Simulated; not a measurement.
**Relaxing GaNi3**

The calculation used DFT PBE, scalar-relativistic, plane waves, PAW. Settings: 420 eV cutoff, 12×12×12 k-mesh, Gaussian smearing of 0.10 eV, collinear spin.

What was changed in AlNi3: Al → Ga on all its sites, cell and atoms relaxed.

Command:

```bash
dft run input.yaml --threads 1 --pin off --max-ram 2560MiB --backend cpu --events-out ev --progress --plain --runs-dir out
```

Input:

```yaml
crystal:
  lattice:
    - [3.5714898106, 0.0, 0.0]
    - [0.0, 3.5714898106, 0.0]
    - [0.0, 0.0, 3.5714898106]
  atoms:
    - { symbol: Ga, position: [0.0, 0.0, 0.0] }
    - { symbol: Ni, position: [0.0, 0.5, 0.5], spin: 0.31 }
    - { symbol: Ni, position: [0.5, 0.0, 0.5], spin: 0.31 }
    - { symbol: Ni, position: [0.5, 0.5, 0.0], spin: 0.31 }
basis:
  ecutwfc: 420
kpoints:
  mp_grid: { grid: [12, 12, 12] }
hamiltonian:
  xc: pbe
scf:
  occupations: { method: gaussian, width: 0.1 }
output:
  forces: true
  stress: true
  eigenvalues: true
  populations: true
magnetization:
  spin_polarized: true
relax:
  adjacent_minimum: "off"
  f_tol: 0.01
  max_steps: 60
  cell: { stress_tol: 0.1 }
```

F is the free energy. Steps run on the plane waves of an earlier cell, but the last one, and at times one on the way, on a freshly chosen basis, so a repeated geometry can differ a little in energy.

Steps:

```
step F − F(1) (eV) largest force component (eV/Å) V (Å³/atom) P (GPa)
   1         0.0000                           0.000       11.389     2.06
   2        -0.0025                           0.000       11.461     0.89
   3        -0.0030                           0.000       11.516     0.02
   4        -0.0033                           0.000       11.516     0.01
```

Relaxed structure:

```yaml
crystal:
  lattice:
    - [3.58473, 0.00000, 0.00000]
    - [0.00000, 3.58473, 0.00000]
    - [0.00000, 0.00000, 3.58473]
  atoms:
    - { symbol: Ga, position: [0.00000, 0.00000, 0.00000] }
    - { symbol: Ni, position: [0.00000, 0.50000, 0.50000] }
    - { symbol: Ni, position: [0.50000, 0.00000, 0.50000] }
    - { symbol: Ni, position: [0.50000, 0.50000, 0.00000] }
```

It takes space group Pm-3m (No. 221, cubic). Conventional cell: a = 3.585 Å, b = 3.585 Å, c = 3.585 Å, α = 90.00°, β = 90.00°, γ = 90.00°. Around Ga (site symmetry m-3m) lie 12 Ni at 2.53 Å. Ni (site symmetry 4/mmm) is surrounded by 4 Ga at 2.53 Å and 8 Ni at 2.53 Å.

The run converged. The run took 2.2 min on 1 thread of Arm Neoverse V1, with other jobs on the host, peak memory 0.52 GiB.